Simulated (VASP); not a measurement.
# GaAs (P6_3mc) in VASP: further runs, part 2 of 2

VASP 6.6.1. The steps go on from the part before.

## (5) Relaxation of cell and atoms, PBE+D3(BJ)

INCAR

```
ALGO = Normal
EDIFF = 1E-7
EDIFFG = -0.005
ENCUT = 600
GGA = PE
IBRION = 2
ISIF = 3
ISMEAR = 0
IVDW = 12
LASPH = True
LCHARG = False
LREAL = False
LWAVE = False
NELM = 60
NSW = 90
PREC = Accurate
SIGMA = 0.1
```

KPOINTS

```
k-points
0
Gamma
  12 12 6
```

POSCAR

```
GaAs
1.0
    3.9935904400      0.0000000000      0.0000000000
   -1.9967952200      3.4585507800      0.0000000000
    0.0000000000      0.0000000000      6.5861091900
Ga As
2 2
Direct
    0.3333333300      0.6666666700      0.9999841000
    0.6666666700      0.3333333300      0.4999841000
    0.3333333300      0.6666666700      0.3740159000
    0.6666666700      0.3333333300      0.8740159000
```

Potentials or basis: VASP PAW PBE potentials, release 64 (Ga_d, As).

The run is started by

```
$ cat potpaw_PBE.64/Ga_d/POTCAR potpaw_PBE.64/As/POTCAR > POTCAR
$ mpirun -np 1 vasp_std > vasp.out
```

OUTCAR:

```text
EDIFF = 1E-7
   EDIFFG = -0.005
   ENCUT = 600
   GGA = PE
   IBRION = 2
   ISIF = 3
   ISMEAR = 0
   IVDW = 12
   LASPH = True
   LREAL = False
   NELM = 60
   NSW = 90
   PREC = Accurate
 IVDW          = 12

 ion  position               nearest neighbor table
   1  0.333  0.667  1.000-   4 2.45   4 2.45   4 2.45   3 2.46
   2  0.667  0.333  0.500-   3 2.45   3 2.45   3 2.45   4 2.46
   3  0.333  0.667  0.374-   2 2.45   2 2.45   2 2.45   1 2.46
   4  0.667  0.333  0.874-   1 2.45   1 2.45   1 2.45   2 2.46

  LATTYP: Found a hexagonal cell.
 ALAT       =     3.9935904400
 C/A-ratio  =     1.6491699109

  Lattice vectors:

 A1 = (   3.9935904400,   0.0000000000,   0.0000000000)
 A2 = (  -1.9967952200,   3.4585507800,   0.0000000000)
 A3 = (   0.0000000000,   0.0000000000,   6.5861091900)

Analysis of symmetry for initial positions (statically):
=====================================================================
 Subroutine PRICEL returns:
 Original cell was already a primitive cell.

 Routine SETGRP: Setting up the symmetry group for a
 hexagonal supercell.

 Subroutine GETGRP returns: Found 12 space group operations
 (whereof  6 operations were pure point group operations)
 out of a pool of 24 trial point group operations.

The static configuration has the point symmetry C_3v.
 The point group associated with its full space group is C_6v.

Analysis of symmetry for dynamics (positions and initial velocities):
[... 153 lines left out ...]
 NGX is ok and might be reduce to    32
   NGX = 15   NGY = 15   NGZ = 27

--------------------------------------- Ionic step        1  -------------------------------------------

 number of electron      35.9999993 magnetization

 Free energy of the ion-electron system (eV)
  ---------------------------------------------------
  ext. energy  EPLUGINS =         0.00000000
  ---------------------------------------------------
  free energy    TOTEN  =       -16.46867419 eV

  energy without entropy =      -16.46867351  energy(sigma->0) =      -16.46867385

------------------------ aborting loop because EDIFF is reached ----------------------------------------

 Edisp (eV)   -1.28712

 E8    (eV) :    -0.5739
[... 75 lines left out ...]
--------------------------------------- Ionic step        3  -------------------------------------------

 number of electron      35.9999991 magnetization

 Free energy of the ion-electron system (eV)
  ---------------------------------------------------
  ext. energy  EPLUGINS =         0.00000000
  ---------------------------------------------------
  free energy    TOTEN  =       -16.47973168 eV

  energy without entropy =      -16.47972927  energy(sigma->0) =      -16.47973047

 E-fermi :   4.1148     XC(G=0):  -9.5201

 val. band max:        3.8986181268   @ k =   0.0000   0.0000   0.0000
 cond. band min:       4.3154276523   @ k =   0.0000   0.0000   0.0000
 fundamental gap:      0.4168095255
 Fermi energy:         4.1147661145

 k-point     1 :       0.0000    0.0000    0.0000
  band No.  band energies     occupation
      1     -11.0618      2.00000
      2     -10.9874      2.00000
      3     -10.9844      2.00000
      4     -10.9844      2.00000
      5     -10.9724      2.00000
      6     -10.9724      2.00000
[... 589 lines left out ...]
     21       7.6146      0.00000
     22       8.7168      0.00000

 [... further k-points ...]

------------------------ aborting loop because EDIFF is reached ----------------------------------------

 Edisp (eV)   -1.27711

 E8    (eV) :    -0.5693
[... 27 lines left out ...]
  FREE ENERGIE OF THE ION-ELECTRON SYSTEM (eV)
  ---------------------------------------------------
  free  energy   TOTEN  =       -17.7568448541 eV

  energy  without entropy=      -17.7568424416  energy(sigma->0) =      -17.75684365

 reached required accuracy - stopping structural energy minimisation
```

OSZICAR:

```text
N       E                     dE             d eps       ncg     rms          rms(c)
DAV:   1     0.254817978673E+03    0.25482E+03   -0.19117E+04  3350   0.254E+03
DAV:   2     0.120500501930E+02   -0.24277E+03   -0.23737E+03  3626   0.510E+02
DAV:   3    -0.158675488842E+02   -0.27918E+02   -0.27360E+02  3980   0.134E+02
DAV:   4    -0.167764046496E+02   -0.90886E+00   -0.90756E+00  4102   0.254E+01
[... 27 lines left out ...]
DAV:   3    -0.164797783955E+02    0.56859E-03   -0.88439E-04  4286   0.482E-01    0.273E-02
DAV:   4    -0.164797345389E+02    0.43857E-04   -0.14991E-04  3972   0.162E-01    0.807E-03
DAV:   5    -0.164797318615E+02    0.26774E-05   -0.88045E-06  4664   0.343E-02    0.292E-03
DAV:   6    -0.164797316878E+02    0.17367E-06   -0.19117E-06  3966   0.180E-02    0.131E-03
DAV:   7    -0.164797316810E+02    0.67594E-08   -0.19531E-07  2272   0.702E-03
   3 F= -.17756845E+02 E0= -.17756844E+02  d E =-.104615E-02
```

It took 2.4 min on 1 thread of Intel Xeon 6975P-C (Granite Rapids), shared host; peak memory 0.35 GiB.

What came out:

| Quantity | Value |
| --- | --- |
| Free energy | -17.7568 eV |
| Relaxed volume | 22.91 Å³/atom |
| Relaxed cell | a = 4.003 Å, b = 4.003 Å, c = 6.602 Å, α = 90.00°, β = 90.00°, γ = 120.00° |
| Space group after relaxing (to 0.05 Å) | P6_3mc (No. 186) |
| Energy gained by relaxing | 0.3 meV/atom |
| Ionic steps | 3 |
| Pressure after relaxing | 0.0 GPa |
| Largest force after relaxing | 0.004 eV/Å |
| Band gap on the k mesh | 0.42 eV, direct |
| Dispersion energy per atom | -0.319 eV |

Forces on the atoms (eV/Å):
```
Ga   0.000  0.000  0.004
Ga   0.000  0.000  0.004
As   0.000  0.000 -0.004
As   0.000  0.000 -0.004
```

Step by step:
| step | energy change (eV) | largest force (eV/Å) | pressure (GPa) | volume (Å³) |
| --- | --- | --- | --- | --- |
| 1 | 0.0000 | 0.0165 | 0.50 | 90.97 |
| 2 | -0.0009 | 0.0021 | -0.20 | 91.91 |
| 3 | -0.0010 | 0.0038 | 0.00 | 91.63 |

Final structure:
```
CELL_PARAMETERS angstrom
4.00334 0.00000 0.00000
-2.00167 3.46699 0.00000
0.00000 0.00000 6.60193
ATOMIC_POSITIONS crystal
Ga 0.33333 0.66667 0.00007
Ga 0.66667 0.33333 0.50007
As 0.33333 0.66667 0.37393
As 0.66667 0.33333 0.87393
```

## (6) Overview

```csv
level,potentials or basis,gap on the mesh (eV),pressure (GPa),relaxed volume (Å³/atom)
PBEsol,"VASP PAW PBE potentials, release 64 (Ga_d, As)",0.43,0.0,22.69
LDA,"VASP PAW LDA potentials, release 64 (Ga_d, As)",0.51,0.0,22.06
PBE,"VASP PAW PBE potentials, release 64 (Ga_d, As)",0.16,0.0,23.76
PBE+D3(BJ),"VASP PAW PBE potentials, release 64 (Ga_d, As)",0.42,0.0,22.91
```

Alike in all rows: task relaxation of cell and atoms; no spin polarisation; cell relaxed; k mesh 12 × 12 × 6; cutoff (eV) 600; smearing gaussian 0.1 eV.

Caveats: the PAW data sets were made with another functional, which shifts forces and pressure a little (some runs).

Total energies depend on the potentials used, so only differences within one code and one set of settings carry meaning.
